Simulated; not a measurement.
Cs₂ThCl₆: what the numbers say

**The experiment.** The Crystallography Open Database holds a cell as deposited of trigonal Cs2ThCl6 (space group P-3m1), temperature not stated (1956): a, c = 7.614, 6.038 Å, 33.68 Å³/atom.

Method: r²SCAN, scalar-relativistic; no spin polarisation; PAW, 500 eV, Γ-centred 4×4×4 mesh, 0.05 eV Gaussian smearing. The datasets are the program's generated set soft_2.

The chain of runs began from a cell as deposited in COD, expanded in volume.

The relaxed structure (symmetry read at 0.01 Å). The structure is trigonal, space group P-3m1 (No. 164). Conventional cell: a = 7.645 Å, b = 7.645 Å, c = 6.097 Å, α = 90.00°, β = 90.00°, γ = 120.00°. Cs (site symmetry 3m) has 12 Cl at 3.70 to 3.83 Å as nearest neighbours. Th (site symmetry -3m) has 6 Cl at 2.69 Å as nearest neighbours. Around Cl (site symmetry m) lie 1 Th at 2.69 Å. (Neighbours are counted to 15 % beyond the shortest distance.)

Results at this level of theory:

* Volume: 34.29 Å³/atom
* Band gap: 5.21 eV
* Smallest direct gap: 5.25 eV
* f electrons (orthogonalised atomic orbitals): Th 0.69
* Formation energy from the elements (0 K, uncorrected): -2.50 eV/atom
* Bulk modulus (Birch–Murnaghan): 13.7 GPa
* Shear modulus (Hill): 7.0 GPa
* Young's modulus: 17.9 GPa
* Poisson's ratio: 0.28
* Elastically stable: yes

Question: Should it be a metal or an insulator?

Answer: Formal charges Cs⁺, Th⁴⁺, Cl⁻ balance and leave closed shells on every ion, so a band insulator is expected, and the gap is 5.21 eV.

It is indirect by only 0.03 eV, as good as direct: 5.21 eV. Within 0.6 eV of the edges the projected states are 96 % Cl 3p at the top of the valence band and 93 % Th 5f at the bottom of the conduction band. The lowest excitation takes an electron from Cl back to Th, as in ionic insulators.

Shannon's ionic radii give a check on the bond lengths: Cs⁺ with 12 neighbours 1.88 Å + Cl⁻ 1.81 Å (six-fold value) = 3.69 Å against a computed mean of 3.78 Å; Th⁴⁺ with 6 neighbours 0.94 Å + Cl⁻ 1.81 Å (six-fold value) = 2.75 Å against a computed mean of 2.69 Å. Sums and bonds agree within 3 %, so ion sizes set the bond lengths.

Question: How stiff is it, in energy terms?

Answer: B0·V0 = 13.7 GPa × 34.30 Å³ = 2.94 eV/atom sets the scale: near the minimum ΔE ≈ ½ B0 V0 x², with x = V/V0 − 1, and a pressure of 0.14 GPa squeezes the volume by about 1 %. At the ends of the curve: x = −4.0 % predicts 2.4 meV/atom and the run gives 2.6; x = +7.0 % predicts 7.1 meV/atom and the run gives 6.0. Compression costs more and expansion less than the parabola says, since the crystal stiffens as it shrinks; B0′ measures that.

Question: Which Debye temperature follows from the elastic moduli?

Answer: K = 13.8 GPa and G = 7.0 GPa (Hill). With a density of 3.823 g/cm³ (mean mass 78.9 u, 34.29 Å³/atom), K = 13.77 and G = 6.97 GPa from the unrounded constants, v_l = √((K + 4G/3)/ρ) = 2460 m/s and v_t = √(G/ρ) = 1350 m/s. The mean [(1/v_l³ + 2/v_t³)/3]^(−1/3) is 1510 m/s, and θ_D = (ħ/k_B)(6π²/V)^(1/3) v_m ≈ 138 K, with V the volume an atom.

**Comparison.** The computed cell (7.645, 6.097 Å, 34.29 Å³/atom) differs from the database's by +1.8 % in volume, about +0.6 % in length. The static lattice lacks zero-point motion and thermal expansion, roughly 2.6 to 6.6 % in volume at 300 K (room temperature assumed) by Grüneisen's rule, γ·3k_BT/(B0·V0) with γ of 1 to 2.5, so this level's own overestimate is larger than the figure, nearer 4 to 8 %. Spin–orbit coupling, left out, also moves the volume of such heavy elements' compounds.

Kohn–Sham gaps of semilocal functionals lie under measured ones, often by a third or more. For elements this heavy, spin–orbit coupling would shift levels and gaps; it isn't included here.

Wall time of the runs with 9 atoms in the input, where recorded: r2SCAN fixed-volume relaxation (5 runs), 14 to 17 s each; r2SCAN single point, 20 s; r2SCAN elastic-constant run, 3.3 min. They ran on 8 threads (processor not recorded). The times give a sense of scale, and aren't a controlled comparison. The program was a development build.
